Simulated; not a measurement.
## TiClO under changes of volume

One of the cells (17.144 Å³/atom); the others are scaled copies at fixed shape and fractional positions:

```
Ti Cl O
1.0
     3.38000    0.00000    0.00000
     0.00000    3.79000    0.00000
     0.00000    0.00000    8.03000
Ti Cl O
2 2 2
Cartesian
  1.6900 0.0000 7.0503
  0.0000 1.8950 0.9797
  0.0000 0.0000 5.4604
  1.6900 1.8950 2.5696
  0.0000 0.0000 0.5220
  1.6900 1.8950 7.5080
```

- Program: an electronic-structure code
- Functional: PBE
- Potentials or basis: built-in PAW
- Cutoff: 420 eV (not typed: the program's choice for these potentials)
- k mesh: 8 × 7 × 4
- Occupations: fermi-dirac, width 0.05 eV
- Spin: no spin polarisation

| volume (Å³/atom) | energy over the lowest point (meV/atom) | pressure (GPa) | largest force (eV/Å) |
| --- | --- | --- | --- |
| 16.116 | 40.71 | 10.2 | 2.145 |
| 16.459 | 22.12 | 7.3 | 1.850 |
| 16.801 | 9.54 | 4.6 | 1.682 |
| 17.144 | 2.34 | 2.2 | 1.676 |
| 17.487 | 0.00 | 0.1 | 1.668 |
| 17.830 | ? | ? | ? |
| 18.173 | 8.06 | -3.6 | 1.648 |

Task: What does the run at 17.830 Å³/atom give?

Result: Energy over the lowest point 2.05 meV/atom; pressure -1.9 GPa; largest force 1.659 eV/Å.

Worked out: A Birch-Murnaghan fit of order 3 (a polynomial in V^(-2/3)) to the other rows has its minimum at 17.49 Å³/atom with B0 = V·E''(V) = 104 GPa and B' = 4.3 at fixed shape and positions, which overstates the stiffness. It gives 2.05 meV/atom at 17.830 Å³/atom, against the run's 2.05, and -dE/dV = -1.9 GPa, against -1.9.

Energies are extrapolated to zero smearing.

Caveats: the cell's inner coordinates are idealised or old, which leaves forces on the atoms; this functional lacks dispersion, which binds the layers, so the pressure and a relaxed spacing across them are unreliable (some runs).

Run times: 7 timed runs behind this (PBE single point; inputs of 6 atoms) took 4.8 to 6.9 s of wall time each (median 5.4 s), on 2 threads of AMD EPYC 7B13 (Zen 3). Launch command: `dft run input.yaml --threads 2 --pin off --max-ram 5120MiB --backend cpu --events-out ev --progress --plain --runs-dir out`. The hosts were shared, and the program was a development build.
